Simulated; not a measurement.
A plane-wave DFT run (scalar-relativistic PAW potentials unless the input names others): input and command.

```yaml
crystal:
  lattice:
    - [2.509, -6.115, 0.0]
    - [2.509, 6.115, 0.0]
    - [0.0, 0.0, 4.648]
  atoms:
    - { symbol: Sr, position: [0.868, 0.132, 0.75] }
    - { symbol: Sr, position: [0.132, 0.868, 0.25] }
    - { symbol: Pb, position: [0.578, 0.422, 0.75] }
    - { symbol: Pb, position: [0.422, 0.578, 0.25] }
basis:
  ecutwfc: 420
kpoints:
  mp_grid: { grid: [10, 10, 10] }
hamiltonian:
  xc: pbe
scf:
  occupations: { method: gaussian, width: 0.1 }
  mixing: { algorithm: broyden, beta: 1.0, ndim: 1, preconditioner: none }
  max_iter: 80
output:
  forces: true
  eigenvalues: true
  stress: true
```

```bash
dft run input.yaml --threads 1 --pin off --max-ram 2560MiB --backend cpu --events-out ev --progress --plain --runs-dir out
```

Abridged log:
```
Pseudopotentials: kind: paw
Pseudopotential: Sr, paw, valence charge 10, recommended cutoff 420 eV (normal)
Pseudopotential: Pb, paw, valence charge 14, recommended cutoff 420 eV (normal)
Functional definition: PBE
Crystal: 4 atoms, lattice volume = 142.624 Å³
Basis set: ecut = 420 eV, 2787 PW (Γ), exchange–correlation on 90×90×64 points (8 copies of the dense FFT grid, shifted against one another)
Bands: 29, of which v1, the nominal top of the filled ones, is band 24 counted from 1 (23 counted from 0)
Symmetry: 8 space group operations
Space group: Cmcm (ITA 63), of the structure as read, at distance tolerance 5.2e-5 Å
k-points: 186 of 1000
Initial density: superposition of atomic densities (neutral atoms: chi_scale 0, normalization atom), corrected by the library's trained network
Initial wavefunctions: pseudopotential atomic-orbital guess
Functional: x = pbe(κ = 0.804, μ = 0.21951497), c = pbe(β = 0.06672455)
SCF iter   1: F=—  HF=-30903.365573 eV  |F-HF|=—  |Δ(HF+E_count)|=         —  Δρ=1.75e-3  dr2=1.27e-2  ethr=1.77e-3  ⟨swp⟩=10.1  Hψ=32912  notcnv=0
SCF iter   2: F=—  HF=-30903.371818 eV  |F-HF|=—  |Δ(HF+E_count)|=   6.24e-3  Δρ=2.13e-3  dr2=2.85e-2  ethr=2.64e-5  ⟨swp⟩=3.1  Hψ=13002  notcnv=0  defer=47  κ⁻¹=1.0e0(r=1)
SCF iter   3: F=—  HF=-30903.363592 eV  |F-HF|=—  |Δ(HF+E_count)|=   8.23e-3  Δρ=5.56e-4  dr2=2.24e-3  ethr=2.64e-5  ⟨swp⟩=2.5  Hψ=8979  notcnv=0  defer=47  κ⁻¹=1.0e0(r=1)
SCF iter   4: F=—  HF=-30903.363752 eV  |F-HF|=—  |Δ(HF+E_count)|=   1.60e-4  Δρ=6.03e-4  dr2=2.35e-3  ethr=4.67e-6  ⟨swp⟩=2.0  Hψ=9519  notcnv=0  defer=47  κ⁻¹=1.0e0(r=1)
SCF iter   5: F=—  HF=-30903.363212 eV  |F-HF|=—  |Δ(HF+E_count)|=   5.40e-4  Δρ=3.40e-4  dr2=5.12e-4  ethr=4.67e-6  ⟨swp⟩=2.0  Hψ=9433  notcnv=0  defer=47  κ⁻¹=1.0e0(r=1)
SCF iter   6: F=—  HF=-30903.363634 eV  |F-HF|=—  |Δ(HF+E_count)|=   4.22e-4  Δρ=5.56e-4  dr2=2.23e-3  ethr=1.07e-6  ⟨swp⟩=3.0  Hψ=10192  notcnv=0  defer=47  κ⁻¹=1.0e0(r=1)
SCF iter   7: F=—  HF=-30903.363108 eV  |F-HF|=—  |Δ(HF+E_count)|=   5.26e-4  Δρ=2.07e-4  dr2=2.10e-4  ethr=1.07e-6  ⟨swp⟩=2.5  Hψ=9635  notcnv=0  defer=47  κ⁻¹=1.0e0(r=1)
SCF iter   8: F=—  HF=-30903.363135 eV  |F-HF|=—  |Δ(HF+E_count)|=   2.64e-5  Δρ=2.59e-4  dr2=2.44e-4  ethr=4.37e-7  ⟨swp⟩=2.6  Hψ=9647  notcnv=0  defer=47  κ⁻¹=1.0e0(r=1)
   ...
SCF iter  20: F=—  HF=-30903.363042 eV  |F-HF|=—  |Δ(HF+E_count)|=   2.62e-7  Δρ=2.13e-5  dr2=2.42e-6  ethr=3.86e-9  ⟨swp⟩=2.0  Hψ=9481  notcnv=0  defer=1  κ⁻¹=1.0e0(r=1)
SCF iter  21: F=—  HF=-30903.363041 eV  |F-HF|=—  |Δ(HF+E_count)|=   5.76e-7  Δρ=1.02e-5  dr2=4.85e-7  ethr=3.86e-9  ⟨swp⟩=2.0  Hψ=9446  notcnv=0  defer=1  κ⁻¹=1.0e0(r=1)
SCF iter  22: F=—  HF=-30903.363042 eV  |F-HF|=—  |Δ(HF+E_count)|=   4.33e-7  Δρ=1.74e-5  dr2=2.23e-6  ethr=1.01e-9  ⟨swp⟩=3.0  Hψ=10206  notcnv=0  defer=1  κ⁻¹=1.0e0(r=1)
SCF iter  23: F=—  HF=-30903.363041 eV  |F-HF|=—  |Δ(HF+E_count)|=   5.37e-7  Δρ=6.06e-6  dr2=1.71e-7  ethr=1.01e-9  ⟨swp⟩=2.6  Hψ=9664  notcnv=0  defer=1  κ⁻¹=1.0e0(r=1)
SCF iter  24: F=—  HF=-30903.363041 eV  |F-HF|=—  |Δ(HF+E_count)|=   2.61e-8  Δρ=7.68e-6  dr2=2.12e-7  ethr=3.57e-10  ⟨swp⟩=2.7  Hψ=9708  notcnv=0  defer=1  κ⁻¹=1.0e0(r=1)
SCF iter  25: F=—  HF=-30903.363041 eV  |F-HF|=—  |Δ(HF+E_count)|=   5.17e-8  Δρ=3.83e-6  dr2=1.14e-7  ethr=3.57e-10  ⟨swp⟩=2.2  Hψ=8380  notcnv=0  defer=1  κ⁻¹=1.0e0(r=1)
SCF iter  26: F=—  HF=-30903.363041 eV  |F-HF|=—  |Δ(HF+E_count)|=   4.56e-8  Δρ=6.29e-6  dr2=2.83e-7  ethr=2.08e-10  ⟨swp⟩=8.2  Hψ=22886  notcnv=0  κ⁻¹=1.0e0(r=1)
SCF iter  27: F=-30903.363041 eV  HF=-30903.363041 eV  |F-HF|=2.13e-8  |Δ(HF+E_count)|=   6.63e-8  Δρ=2.49e-6  dr2=2.30e-8  ethr=2.08e-10  ⟨swp⟩=3.6  Hψ=24359  notcnv=0
SCF 1 converged in 27 iterations: F = -30903.363041 eV  dr2 = 2.30e-8
SCF converged after 27 iterations
Stability not checked: this state was not tested for a lower state beside it, because the mixer in use, unlike msr1, does not test its closes by its own steps (another_mixer; see scf.mixing.algorithm and scf.lower_state_search)
Free energy (F): -30903.363041 eV
Harris-Foulkes:  -30903.363041 eV  (|F-HF|=2.13e-8)
Internal energy: -30903.354164 eV  (E = F + TS)
E sigma→0 (E₀):  -30903.358603 eV
Entropy (-TS):   -0.008877 eV (-2.219 meV/atom)
Fermi energy:    8.801562 eV
--- Forces (eV/Å), atoms counted from 1 ---
  atom   1  Sr     0.00000000     0.22219089     0.00000000
  atom   2  Sr     0.00000000    -0.22219089     0.00000000
  atom   3  Pb     0.00000000    -0.82752403     0.00000000
  atom   4  Pb     0.00000000     0.82752403     0.00000000
--- Stress (GPa, compression-positive) ---
        1.693624       0.000000       0.000000
        0.000000       2.258542       0.000000
        0.000000       0.000000       2.384001
  P = ⅓ Tr σ = 2.1121 GPa (21.121 kbar)
```

One setting here is unusual or wrong in general: mixing far too strong (scf.mixing: not typed → {"algorithm": "broyden", "beta": 1.0, "ndim": 1, "preconditioner": "none"}). For this cell it did little harm to the result: the run converged in 27 SCF iterations (reference: 7) with an energy at zero smearing within 0.01 meV/atom of the reference's, pressure 2.11 GPa, largest force 0.828 eV/Å, no gap on the mesh. A reference run from the same start on usual settings converged with pressure 2.11 GPa, largest force 0.828 eV/Å, no gap on the mesh.

It took 3.4 min on 1 thread of Intel(R) Xeon(R) Processor @ 2.50GHz (Skylake/Cascade Lake) (shared host), peak memory 0.77 GiB.